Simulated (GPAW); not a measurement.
# TiTeSe (P3m1) in GPAW: convergence with smearing width (eV)

Aim: find how far smearing width (eV) must go before the results for TiTeSe settle, at LDA. This setting moves, with any that are tied to it; all else stays.

Everything below comes from runs of GPAW 26.7.0. Logs are shortened: lines on timing, memory, paths and dates and some standing lists are left out, and cuts for length are marked. The log counts tension as positive stress, the text compression.

### Step 1. The structure

Symmetry: P3m1, No. 156, trigonal system. Conventional cell: a = 3.685 Å, b = 3.685 Å, c = 6.635 Å, α = 90.00°, β = 90.00°, γ = 120.00°. Around Te (site symmetry 3m) lie 3 Ti at 2.79 Å. Se (site symmetry 3m) is surrounded by 3 Ti at 2.54 Å. Ti (site symmetry 3m) has 3 Se at 2.54 Å and 3 Te at 2.79 Å as nearest neighbours.

The cell comes from a database or a generator and needn't be the stable form of this composition.

### Step 2. With smearing width (eV) 0.5

The input, run.py:

```python
from ase.dft.bandgap import bandgap
from ase.io import read, write
from ase.units import GPa
from gpaw import GPAW, PW

atoms = read('TiTeSe.xyz')

calc = GPAW(mode=PW(600),
            xc='LDA',
            kpts={'size': (6, 6, 3), 'gamma': True},
            occupations={'name': 'methfessel-paxton', 'order': 0, 'width': 0.5},
            nbands=24,
            convergence={'density': 1e-05, 'energy': 1e-05},
            maxiter=100,
            txt='gpaw.txt')
atoms.calc = calc
energy = atoms.get_potential_energy()
forces = atoms.get_forces()
stress = atoms.get_stress()
calc.write('gs.gpw')
write('result.traj', atoms)
print(f'Energy: {energy:.6f} eV')
print('Forces (eV/A):')
print(forces.round(4))
print('Stress (GPa):', (stress / GPa).round(3))
print('Fermi level:', round(calc.get_fermi_level(), 4), 'eV')
print(f'Gap: {bandgap(calc)[0]:.4f} eV, direct: {bandgap(calc, direct=True)[0]:.4f} eV')
```

The input, TiTeSe.xyz:

```xyz
3
Lattice="3.6851279116 0.0000000000 0.0000000000 -1.8425639558 3.1914143876 0.0000000000 0.0000000000 0.0000000000 6.6347506049" Properties=species:S:1:pos:R:3 pbc="T T T"
Te     1.8425639560      1.0638047958      1.6697540171
Se    -0.0000000002      2.1276095918      5.1062213679
Ti     0.0000000000      0.0000000000      6.4935325258
```

Potentials or basis: the program's PAW data sets (release 1.2.1) made for this functional, pw.

Run with:

```sh
> OMP_NUM_THREADS=1 python run.py
```

Wall time 22 s (1 thread of Arm Neoverse V1, shared host); peak memory 0.18 GiB.

Results:

```
Free energy            : -18.2892 eV
Pressure               : -4.7 GPa
Largest force          : 0.226 eV/Å
Band gap on the k mesh : none (metal or under the smearing width)
```

### Step 3. With smearing width (eV) 0.3

Changes to run.py since step 2:

```diff
@@ -10,3 +10,3 @@
             kpts={'size': (6, 6, 3), 'gamma': True},
-            occupations={'name': 'methfessel-paxton', 'order': 0, 'width': 0.5},
+            occupations={'name': 'methfessel-paxton', 'order': 0, 'width': 0.3},
             nbands=24,
```

TiTeSe.xyz is that of step 2.

Potentials or basis: the program's PAW data sets (release 1.2.1) made for this functional, pw.

Run with:

```sh
> OMP_NUM_THREADS=1 python run.py
```

It took 22 s on 1 thread of Arm Neoverse V1, shared host; peak memory 0.18 GiB.

What came out:

| Quantity | Value |
| --- | --- |
| Free energy | -18.2374 eV |
| Pressure | -4.8 GPa |
| Largest force | 0.269 eV/Å |
| Band gap on the k mesh | none (metal or under the smearing width) |

### Step 4. With smearing width (eV) 0.2

Changes to run.py since step 3:

```diff
@@ -10,3 +10,3 @@
             kpts={'size': (6, 6, 3), 'gamma': True},
-            occupations={'name': 'methfessel-paxton', 'order': 0, 'width': 0.3},
+            occupations={'name': 'methfessel-paxton', 'order': 0, 'width': 0.2},
             nbands=24,
```

TiTeSe.xyz is that of step 3.

Run with:

```sh
> OMP_NUM_THREADS=1 python run.py
```

Run time: 23 s. Hardware: 1 thread of Arm Neoverse V1, shared host; peak memory 0.18 GiB.

The run converged. Its results:

```
Free energy            : -18.2231 eV
Pressure               : -4.8 GPa
Largest force          : 0.292 eV/Å
Band gap on the k mesh : none (metal or under the smearing width)
```

### Step 5. With smearing width (eV) 0.15

Changes to run.py since step 4:

```diff
@@ -10,3 +10,3 @@
             kpts={'size': (6, 6, 3), 'gamma': True},
-            occupations={'name': 'methfessel-paxton', 'order': 0, 'width': 0.2},
+            occupations={'name': 'methfessel-paxton', 'order': 0, 'width': 0.15},
             nbands=24,
```

TiTeSe.xyz is that of step 4.

Run with:

```sh
> OMP_NUM_THREADS=1 python run.py
```

Run time: 23 s. Hardware: 1 thread of Arm Neoverse V1, shared host; peak memory 0.18 GiB.

The run converged. Its results:

| Item | Value |
| --- | --- |
| Free energy | -18.2182 eV |
| Pressure | -4.8 GPa |
| Largest force | 0.296 eV/Å |
| Band gap on the k mesh | none (metal or under the smearing width) |

### Step 6. With smearing width (eV) 0.1

Changes to run.py since step 5:

```diff
@@ -10,3 +10,3 @@
             kpts={'size': (6, 6, 3), 'gamma': True},
-            occupations={'name': 'methfessel-paxton', 'order': 0, 'width': 0.15},
+            occupations={'name': 'methfessel-paxton', 'order': 0, 'width': 0.1},
             nbands=24,
```

TiTeSe.xyz is that of step 5.

Potentials or basis: the program's PAW data sets (release 1.2.1) made for this functional, pw.

Run with:

```sh
> OMP_NUM_THREADS=1 python run.py
```

Wall time 22 s (1 thread of Arm Neoverse V1, shared host); peak memory 0.18 GiB.

Results (log left out):

```
Free energy            : -18.2142 eV
Pressure               : -4.8 GPa
Largest force          : 0.294 eV/Å
Band gap on the k mesh : none (metal or under the smearing width)
```

### Step 7. With smearing width (eV) 0.05

Changes to run.py since step 6:

```diff
@@ -10,3 +10,3 @@
             kpts={'size': (6, 6, 3), 'gamma': True},
-            occupations={'name': 'methfessel-paxton', 'order': 0, 'width': 0.1},
+            occupations={'name': 'methfessel-paxton', 'order': 0, 'width': 0.05},
             nbands=24,
```

TiTeSe.xyz is that of step 6.

Run with:

```sh
> OMP_NUM_THREADS=1 python run.py
```

Wall time 22 s (1 thread of Arm Neoverse V1, shared host); peak memory 0.18 GiB.

It converged, with:

```yaml
Free_energy: -18.2111 eV
Pressure: -4.8 GPa
Largest_force: 0.291 eV/Å
Band_gap_on_the_k_mesh: none (metal or under the smearing width)
```

### Step 8. With smearing width (eV) 0.025

Changes to run.py since step 7:

```diff
@@ -10,3 +10,3 @@
             kpts={'size': (6, 6, 3), 'gamma': True},
-            occupations={'name': 'methfessel-paxton', 'order': 0, 'width': 0.05},
+            occupations={'name': 'methfessel-paxton', 'order': 0, 'width': 0.025},
             nbands=24,
```

TiTeSe.xyz is that of step 7.

Run with:

```sh
> OMP_NUM_THREADS=1 python run.py
```

It took 22 s on 1 thread of Arm Neoverse V1, shared host; peak memory 0.18 GiB.

Results (log left out):

| Quantity | Value |
| --- | --- |
| Free energy | -18.2101 eV |
| Pressure | -4.8 GPa |
| Largest force | 0.288 eV/Å |
| Band gap on the k mesh | none (metal or under the smearing width) |

### Step 9. With smearing width (eV) 0.01

Changes to run.py since step 8:

```diff
@@ -10,3 +10,3 @@
             kpts={'size': (6, 6, 3), 'gamma': True},
-            occupations={'name': 'methfessel-paxton', 'order': 0, 'width': 0.025},
+            occupations={'name': 'methfessel-paxton', 'order': 0, 'width': 0.01},
             nbands=24,
```

TiTeSe.xyz is that of step 8.

Potentials or basis: the program's PAW data sets (release 1.2.1) made for this functional, pw.

Run with:

```sh
> OMP_NUM_THREADS=1 python run.py
```

gpaw.txt:

```text
__  _  _
 | _ |_)|_||  |
 |__||  | ||/\| - 26.7.0

Input parameters:
  mode=PW(ecut=600.0),
  convergence={'density': 1e-05, 'energy': 1e-05},
  kpts=MonkhorstPack(size=(6, 6, 3), gamma=True),
  maxiter=100,
  nbands=24,
  occupations=Occupations(name='methfessel-paxton', order=0, width=0.01),
  xc=XC(name='LDA')

Diagonalizing LCAO Hamiltonian
Converting LCAO to pw mode

       Ti
        Se

            Te

Atoms  # Å, Bohr magnetons
|   | symbol |         x |        y |        z |    initial magnetic moments |
|---|--------|-----------|----------|----------|-----------------------------|
| 0 |     Te |  1.842564 | 1.063805 | 1.669754 | ( 0.0000,  0.0000,  0.0000) |
| 1 |     Se | -0.000000 | 2.127610 | 5.106221 | ( 0.0000,  0.0000,  0.0000) |
| 2 |     Ti |  0.000000 | 0.000000 | 6.493533 | ( 0.0000,  0.0000,  0.0000) |

Unit cell  # Å
| periodic |         x |        y |        z |  lengths |     angles |
|----------|-----------|----------|----------|----------|------------|
|      yes |  3.685128 | 0.000000 | 0.000000 | 3.685128 |  90.000000 |
|      yes | -1.842564 | 3.191414 | 0.000000 | 3.685128 |  90.000000 |
|      yes |  0.000000 | 0.000000 | 6.634751 | 6.634751 | 120.000000 |

Number of symmetries: 6
Symmetry operations  # r_c * U_cc + t_c -> r_c
|   | kind |            matrix            |
|---|------|------------------------------|
| 0 |  σ   |  1, 1, 0,  0,-1, 0,  0, 0, 1 |
| 1 |  E   |  1, 0, 0,  0, 1, 0,  0, 0, 1 |
| 2 |  C3  |  0, 1, 0, -1,-1, 0,  0, 0, 1 |
| 3 |  σ   |  0,-1, 0, -1, 0, 0,  0, 0, 1 |
| 4 |  σ   | -1, 0, 0,  1, 1, 0,  0, 0, 1 |
| 5 |  C3  | -1,-1, 0,  1, 0, 0,  0, 0, 1 |

BZ-sampling:
  Number of BZ points: 108
  Number of IBZ points: 17

  Monkhorst-Pack size: [6, 6, 3]
  Monkhorst-Pack shift: [0.08333333333333333, 0.08333333333333333, 0.0]

K-points  # in reciprocal-cell coordinates
|     |                                coordinates |     weight |
|-----|--------------------------------------------|------------|
|   0 | (  0.00000000,   0.00000000,   0.00000000) | 0.00925926 |
|   1 | (  0.00000000,   0.00000000,   0.33333333) | 0.01851852 |
|   2 | (  0.16666667,   0.00000000,  -0.33333333) | 0.05555556 |
|   3 | (  0.16666667,   0.00000000,   0.00000000) | 0.05555556 |
|   4 | (  0.16666667,   0.00000000,   0.33333333) | 0.05555556 |
|   5 | (  0.33333333,  -0.16666667,   0.00000000) | 0.05555556 |
|   6 | (  0.33333333,  -0.16666667,   0.33333333) | 0.11111111 |
|   7 | (  0.33333333,   0.00000000,  -0.33333333) | 0.05555556 |
|   8 | (  0.33333333,   0.00000000,   0.00000000) | 0.05555556 |
|   9 | (  0.33333333,   0.00000000,   0.33333333) | 0.05555556 |
| ... |                                            |            |
|  16 | (  0.50000000,   0.50000000,   0.33333333) | 0.05555556 |

Plane wave coefficients: 2630
Cutoff: 600.0 eV

Spin-components: 1 (collinear spins)
Bands:           24
Projectors:      16
Spin-degeneracy: 2
Datatype:        complex128

Parallelization:
  kpt:    1
  domain: 1
  band:   1

Density:
  Valence electrons: 24.0
  Components: 1
  Grid points: [21 21 40]
  Charge: 0.0  # |e|

Potential:
  Grid points: [21 21 40]

species:
  Te:
    name:    Tellurium
    Z:       52.0
    valence: 6
    core:    46
    charge:  0.0  # [|e|]
    compensation charges:
      type: gauss
      rc: 0.36  # [Å]
      lmax: 2
    cutoffs:
      filter: 2.09  # [Å]
      core: 3.17  # [Å]
    projectors
    | kind |    occ | energy [eV] | rcut [Å] |
    |------|--------|-------------|----------|
    |   5s |  2.000 |     -15.337 |    1.180 |
    |   5p |  4.000 |      -6.113 |    1.196 |
    |    s |        |      11.875 |    1.180 |
    |    p |        |      21.098 |    1.196 |
    |    d |        |       0.000 |    1.238 |

    Using partial waves for Te as LCAO basis

  Se:
    name:    Selenium
    Z:       34.0
    valence: 6
    core:    28
    charge:  0.0  # [|e|]
    compensation charges:
      type: gauss
      rc: 0.27  # [Å]
      lmax: 2
    cutoffs:
      filter: 1.77  # [Å]
      core: 2.67  # [Å]
    projectors
    | kind |    occ | energy [eV] | rcut [Å] |
    |------|--------|-------------|----------|
    |   4s |  2.000 |     -17.472 |    0.847 |
    |   4p |  4.000 |      -6.656 |    1.005 |
    |    s |        |       9.739 |    0.847 |
    |    p |        |      20.555 |    1.005 |
    |    d |        |       0.000 |    0.847 |

    Using partial waves for Se as LCAO basis

  Ti:
    name:    Titanium
    Z:       22.0
    valence: 12
    core:    10
    charge:  0.0  # [|e|]
    compensation charges:
      type: gauss
      rc: 0.38  # [Å]
      lmax: 2
    cutoffs:
      filter: 2.23  # [Å]
      core: 1.02  # [Å]
    projectors
    | kind |    occ | energy [eV] | rcut [Å] |
    |------|--------|-------------|----------|
    |   3s |  2.000 |     -62.257 |    1.270 |
    |   4s |  2.000 |      -4.593 |    1.270 |
    |   3p |  6.000 |     -38.791 |    1.058 |
    |   4p |  0.000 |      -1.536 |    1.058 |
    |   3d |  2.000 |      -4.463 |    1.058 |
    |    d |        |      22.748 |    1.058 |

    Using partial waves for Ti as LCAO basis

Reference energy: -273828.618843  # eV

eigensolver:
  PPCG
  Converge bands: occupied
  niter=2

density mixing:
  MSR1-Mixer
  Pratt-step length: 0.05
  Maximum mixing coefficient: 0.75
  Old densities: 10
  SVD Regularization: 0.005
  Good broyden scale: 1.0
  Trust region scale: 1.0
  Backstep threshold: 4.0
  History deletion threshold: 6.0
  Fourier metric: weight=20.0, sigma=0.015

occupation numbers:
  Methfessel-Paxton:
    width: 0.0100  # eV
    order: 0

poisson solver:
  ecut: 4800.0  # eV

xc functional:
  name: None

convergence criteria:
- Maximum integral of absolute [dens]ity change: 1e-05 electrons / valence electron
- Maximum [total energy] change in last 3 cyles: 1e-05 eV / valence electron
- Maximum integral of absolute [eigenst]ate change: 4e-08 eV^2 / valence electron
maximum number of iterations: 100

SCF iterations
|iter     | |      energy | eigst |  dens |
|---------|-|-------------|-------|-------|
|iter:   1| |  -18.522292 | -0.02 |       |
|iter:   2| |  -18.449686 | -2.36 | -1.18 |
|iter:   3| |  -18.265679 | -2.01 | -1.23 |
|iter:   4| |  -18.236313 | -2.43 | -1.50 |
|iter:   5| |  -18.210578 | -3.16 | -1.68 |
|iter:   6| |  -18.210179 | -3.85 | -2.15 |
|iter:   7| |  -18.209997 | -4.77 | -2.81 |
|iter:   8| |  -18.209966c| -5.37 | -3.13 |
|iter:   9| |  -18.209965c| -6.83 | -3.87 |
|iter:  10| |  -18.209965c| -7.89c| -4.51 |
|iter:  11| |  -18.209965c| -8.44c| -5.26c|

Converged in 11 steps
Energy contributions relative to reference atoms: (reference = -273828.618843)

Energy contributions:
  Kinetic:          19.504349
  Coulomb:         -21.054627
  Zero:              0.139678
  External:          0.000000
  Xc:              -16.799364
  Entropy:          -0.000001
  Spinorbit:         0.000000
  ----------------------------
  Free energy:     -18.209966
  Extrapolated:    -18.209965

dipole moment: (-4.829545, -10.821757, 17.595853)  # |e|*Ang

Fermi level: 5.448
Eigenvalues  # (at kpt = [0.000, 0.000, 0.000])
| band index |      eig [eV] | occ [0-2] |
|------------|---------------|-----------|
|          0 |       -51.564 |     2.000 |
|        ... |               |           |
|          2 |       -28.128 |     2.000 |
|          3 |       -28.099 |     2.000 |
|          4 |        -8.009 |     2.000 |
|          5 |        -6.078 |     2.000 |
|          6 |         0.485 |     2.000 |
|          7 |         3.109 |     2.000 |
|          8 |         3.109 |     2.000 |
|          9 |         4.967 |     2.000 |
|         10 |         5.767 |     0.000 |
|         11 |         5.767 |     0.000 |
|         12 |         6.257 |     0.000 |
|         13 |         6.346 |     0.000 |
|         14 |         6.346 |     0.000 |
|         15 |         8.778 |     0.000 |
|         16 |         8.778 |     0.000 |
|         17 |         9.933 |     0.000 |
|        ... |               |           |
|         23 |        16.542 |     0.000 |

No gap
No difference between direct/indirect transitions

Forces  # eV/Ang
|       x |       y |        z |
|---------|---------|----------|
| 0.00000 | 0.00000 | -0.18524 |  # Te   0
| 0.00000 | 0.00000 |  0.28679 |  # Se   1
| 0.00000 | 0.00000 | -0.10145 |  # Ti   2

Stress tensor  # eV/Ang^3
|         x |         y |         z |
|-----------|-----------|-----------|
|  0.033490 | -0.000000 | -0.000000 |
| -0.000000 |  0.033490 |  0.000000 |
| -0.000000 |  0.000000 |  0.022927 |

# Writing to gs.gpw (mode='')
```

stdout:

```text
Energy: -18.209965 eV
Forces (eV/A):
[[ 0.      0.     -0.1852]
 [ 0.      0.      0.2868]
 [ 0.      0.     -0.1014]]
Stress (GPa): [ 5.366  5.366  3.673  0.    -0.    -0.   ]
Fermi level: 5.4479 eV
Gap: 0.0000 eV, direct: 0.0000 eV
```

It took 22 s on 1 thread of Arm Neoverse V1, shared host; peak memory 0.18 GiB.

What came out:

```
Free energy            : -18.2100 eV
Pressure               : -4.8 GPa
Largest force          : 0.287 eV/Å
Band gap on the k mesh : none (metal or under the smearing width)
```

### Step 10. Result

```
smearing width (eV)  energy less the tightest run, at zero smearing (meV/atom)  pressure (GPa)  largest force (eV/Å)  SCF cycles  CPU time (s)  peak memory (GiB)
                0.5                                                       2.06           -4.69                 0.226          11            22               0.18
                0.3                                                      -0.19           -4.77                 0.269          11            22               0.18
                0.2                                                      -0.69           -4.78                 0.292          11            23               0.18
               0.15                                                      -0.54           -4.79                 0.296          11            23               0.18
                0.1                                                      -0.21           -4.80                 0.294          11            22               0.18
               0.05                                                       0.04           -4.81                 0.291          11            22               0.18
              0.025                                                       0.05           -4.80                 0.288          11            22               0.18
               0.01                                                       0.00           -4.80                 0.287          11            22               0.18
```

Against the tightest run, the energy stays within 1 meV/atom from 0.3 on; the pressure stays within 0.1 GPa from 0.3 on; the largest force stays within 0.005 eV/Å from 0.05 on. Narrower smearing needs a denser k mesh, so at a fixed mesh the narrowest width isn't the most accurate. The tightest run that finished is the yardstick and may itself not be fully converged.
